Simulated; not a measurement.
# CaNi2 (Fd-3m): equation of state

The task here is to estimate one member of a computed series from the others.

Program: an electronic-structure code. Level of theory: DFT PBE, scalar-relativistic, plane waves, PAW. These are calculated values, not measurements.

Spin polarisation is switched off on purpose; where the compound carries moments, volume, stiffness and gap are then not the real material's.

**The starting structure**

Symmetry: Fd-3m, No. 227, cubic system. The conventional cell has a = 7.196 Å, b = 7.196 Å, c = 7.196 Å, α = 90.00°, β = 90.00°, γ = 90.00°. Ca (site symmetry -43m) has 12 Ni at 2.98 Å and 4 Ca at 3.12 Å as nearest neighbours. Ni (site symmetry -3m) is surrounded by 6 Ni at 2.54 Å.

Structure file:

```
CELL_PARAMETERS angstrom
0.00000 3.59818 3.59818
3.59818 0.00000 3.59818
3.59818 3.59818 0.00000
ATOMIC_POSITIONS crystal
Ca 0.00000 0.00000 0.00000
Ca 0.25000 0.25000 0.25000
Ni 0.62500 0.62500 0.62500
Ni 0.12500 0.62500 0.62500
Ni 0.62500 0.12500 0.62500
Ni 0.62500 0.62500 0.12500
```

This cell comes from an earlier session at PBE: 15.528 Å³/atom at 0.00 GPa, on a 10×10×10 mesh.

Volume factors to run: 0.980, 1.020, 0.960, 1.040.

Set-up of the first run:

The input, input.yaml:

```yaml
crystal:
  lattice:
    - [0.0, 3.5740312828, 3.5740312828]
    - [3.5740312828, 0.0, 3.5740312828]
    - [3.5740312828, 3.5740312828, 0.0]
  atoms:
    - { symbol: Ca, position: [0.0, 0.0, 0.0] }
    - { symbol: Ca, position: [0.25, 0.25, 0.25] }
    - { symbol: Ni, position: [0.625, 0.625, 0.625] }
    - { symbol: Ni, position: [0.125, 0.625, 0.625] }
    - { symbol: Ni, position: [0.625, 0.125, 0.625] }
    - { symbol: Ni, position: [0.625, 0.625, 0.125] }
basis:
  ecutwfc: 420
  ecutrho_ratio: 4
kpoints:
  mp_grid: { grid: [10, 10, 10] }
hamiltonian:
  xc: pbe
scf:
  occupations: { method: gaussian, width: 0.05 }
output:
  forces: true
  stress: true
  eigenvalues: true
```

Command:

```console
$ dft run input.yaml --threads 2 --pin off --max-ram 5120MiB --backend cpu --events-out ev --progress --plain --runs-dir out
```

Among the steps run: Volume × 0.980; Volume × 1.020; At 0.960 of the relaxed volume; Volume × 1.040.

One table of the session follows, with a row left open; its other results are not shown here.

It belongs to the step «The fit». 

```
volume (Å³/atom)  energy (meV/atom)  pressure (GPa)
          14.907               7.63            4.11
          15.218               1.82            1.94
          15.528               0.00            0.00
          15.839                  ?               ?
          16.150               6.72           -3.32
```

Q: Estimate the row for volume (Å³/atom) = 15.839 from the others.

Worked estimate for «energy (meV/atom)». A straight line through the neighbours (15.528, 0.00) and (16.150, 6.72) gives 0.00 + (6.72 − 0.00) × (15.839 − 15.528) / (16.150 − 15.528) = 3.36; a parabola fitted to 3 rows on both sides gives 1.63.

**Answer.** energy (meV/atom): 1.75; pressure (GPa): -1.75. In «energy (meV/atom)» the line misses by +1.61 and the parabola by -0.12.

Timing: 5 of the runs behind this (inputs of 6 atoms) needed 8 to 64 s of wall time each (median 8 s), on 2 threads of Arm Neoverse V1. The hosts were shared with other jobs. The program was a development build.
